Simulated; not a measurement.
## NbInS₂: what symmetry allows forces and stress to be

```
Nb In S
1.0
     3.37131    0.00000    0.00000
    -1.68566    2.91964    0.00000
     0.00000    0.00000    8.30588
Nb In S
1 1 2
Direct
  0.66667 0.33333 0.50000
  0.33333 0.66667 0.00000
  0.33333 0.66667 0.70320
  0.33333 0.66667 0.29680
```

Theory: DFT PBEsol, scalar-relativistic, plane waves, PAW.

Plane waves to 420 eV, a k mesh through Γ of 15×15×6 on the computed 4-atom cell and Gaussian smearing (0.10 eV); no spin polarisation.

This distorted cell has space group P-6m2, with 12 operations.

Q: Without a calculation: in which directions can each atom feel a force?

A: A force must be left unchanged by every operation that keeps its atom in place, so it lies in the space that those operations leave fixed. Atoms that the group maps onto each other feel forces of one size.
```tsv
atom	site symmetry	operations at the site	equivalent to atom	allowed force (Cartesian)
Nb1	-6m2	12	1	none
In2	-6m2	12	2	none
S3	3m.	6	3	along (0.00, 0.00, 1.00)
S4	3m.	6	3	along (0.00, 0.00, 1.00)
```

That leaves 1 independent force component of 12. A relaxation in this cell that keeps the symmetry moves the atoms in these directions alone.

Q: And the stress tensor?

A: It must be invariant under the point group, which leaves 2 independent components: yz, xz, xy vanish; xx = yy.

Q: Do the computed values obey this?

A: Yes. Forces (eV/Å):
```
Nb1  0.000  0.000  0.000
In2  0.000  0.000  0.000
S3   0.000  0.000 -2.921
S4   0.000  0.000  2.921
```

Stress (GPa, compression positive, xx yy zz yz xz xy): -9.71 -9.71 -2.26 0.00 0.00 0.00. The program imposes the same operations on density, forces and stress, so this confirms the analysis and is no independent test of the calculation.

Timing: the PBEsol single point behind this (4 atoms in its input) needed 14 s of wall time on one thread (processor not recorded). The program was a development build.
